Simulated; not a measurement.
**BiClO: the band gap up the ladder of functionals**

An exercise on one series of results from a longer session: the logs are not shown, and one member is left open.

Code: an electronic-structure code. PAW datasets, plane waves. Spin-unpolarised throughout; all numbers are computed.

## Starting point

The cell was relaxed beforehand with r2SCAN.

It is tetragonal, P4/nmm (No. 129); a = 3.894 Å, c = 7.581 Å in the conventional setting, 19.16 Å³ an atom. Near Bi stand 4 O at 2.32 Å and 4 Cl at 3.07 Å; near Cl stand 4 Bi at 3.07 Å and 4 O at 3.26 Å; near O stand 4 Bi at 2.32 Å and 4 Cl at 3.26 Å.

Structure file:

```cif
data_structure
_symmetry_space_group_name_H-M 'P4/nmm:1'
_symmetry_Int_Tables_number 129
_cell_length_a 3.8940
_cell_length_b 3.8940
_cell_length_c 7.5812
_cell_angle_alpha 90.000
_cell_angle_beta 90.000
_cell_angle_gamma 90.000
_cell_volume 114.95
loop_
_atom_site_label
_atom_site_type_symbol
_atom_site_symmetry_multiplicity
_atom_site_Wyckoff_symbol
_atom_site_fract_x
_atom_site_fract_y
_atom_site_fract_z
_atom_site_occupancy
Bi1 Bi 2 c 0.50000 0.00000 0.33431 1
Cl1 Cl 2 c 0.00000 0.50000 0.15556 1
O1 O 2 b 0.00000 0.00000 0.50000 1
```

The first run:

File input.yaml:

```yaml
crystal:
  lattice:
    - [3.8939501849, 0.0, 0.0]
    - [0.0, 3.8939501849, 0.0]
    - [0.0, 0.0, 7.581185875]
  atoms:
    - { symbol: Bi, position: [0.5, 0.0, 0.3343104123] }
    - { symbol: Bi, position: [0.0, 0.5, 0.6656895877] }
    - { symbol: Cl, position: [0.0, 0.5, 0.1555581972] }
    - { symbol: Cl, position: [0.5, 0.0, 0.8444418028] }
    - { symbol: O, position: [0.0, 0.0, 0.5] }
    - { symbol: O, position: [0.5, 0.5, 0.5] }
kpoints:
  mp_grid: { grid: [6, 6, 4] }
  band_path:
    path:
      - [[0.0, 0.0, 0.0], [6.547550666135e-51, 0.5, -5.457689381068e-34], [0.5, 0.5, 4.984989239487e-33], [0.0, 0.0, 0.0], [6.432250926129e-50, 3.973358842287e-51, 0.5], [6.432250926129e-50, 0.5, 0.5], [0.5, 0.5, 0.5], [6.432250926129e-50, 3.973358842287e-51, 0.5]]
      - [[6.547550666135e-51, 0.5, -5.457689381068e-34], [6.432250926129e-50, 0.5, 0.5]]
      - [[0.5, 0.5, 4.984989239487e-33], [0.5, 0.5, 0.5]]
    npoints: 10
hamiltonian:
  xc: pbe
scf:
  occupations: { method: fermi_dirac, width: 0.02 }
  n_extra_bands: 5
output:
  forces: true
  stress: true
  eigenvalues: true
  write_density: true
  write_potential: true
  elf: true
  volumetric_format: npy
```

The run is started by

```
$ dft run input.yaml --threads 4 --pin off --max-ram 9216MiB --backend cpu --events-out ev --progress --plain --runs-dir out
```

Steps of the session up to this table: PBE bands along the symmetry lines; Single point with r2SCAN; HSE06 at the same geometry; PBE+SOC; Single point with PBE0; Single point with LDA; G0W0 on PBE; Single point with DDH-PBE0; r2SCANh at the same geometry.

One of the session's tables, all rows but one given; the rest of the session is left out.

| level | gap (eV) |
| --- | --- |
| PBE | 2.59 |
| r2SCAN | 2.99 |
| HSE06 | 3.56 |
| PBE+SOC | 2.27 |
| PBE0 | 4.25 |
| LDA | 2.43 |
| G0W0@PBE (343 empty bands) | 3.51 |
| G0W0@PBE (630 empty bands) | 3.65 |
| DDH-PBE0 | 3.71 |
| r2SCANh | ? |

Estimate the missing values for r2SCANh.

The run gave: gap (eV): 3.60. In the column «gap (eV)» it lies between HSE06 (3.56) and G0W0@PBE (630 empty bands) (3.65).

Meshes: PBE 6×6×4, r2SCAN 6×6×4, HSE06 4×4×2, PBE+SOC 6×6×4, PBE0 4×4×2, LDA 6×6×4, DDH-PBE0 4×4×2, r2SCANh 4×4×2

Against G0W0@PBE, PBE is short by 1.06 eV, at 71 % of it, and r2SCAN 82 %. PBE0 lies 0.69 eV above HSE06, which differs from it by screening the long-range exchange. G0W0 values are finite-basis, finite-mesh values.

To keep in mind: Warnings in the runs' records: stress exchange threshold loose, stress scf threshold loose.

Timing: 10 timed runs behind this (inputs of 6 atoms) took 2.6 s to 9.2 min of wall time each (median 41 s), on 4 threads of Arm Neoverse V1. Among them: LDA single point, 2.6 s; PBE band structure, 4.3 s; r2SCAN single point, 5.4 s; PBE0 single point, 40 s; HSE06 single point, 41 s; r2SCANh single point, 55 s. This isn't a like-for-like benchmark. The hosts were shared, and the program was a development build.
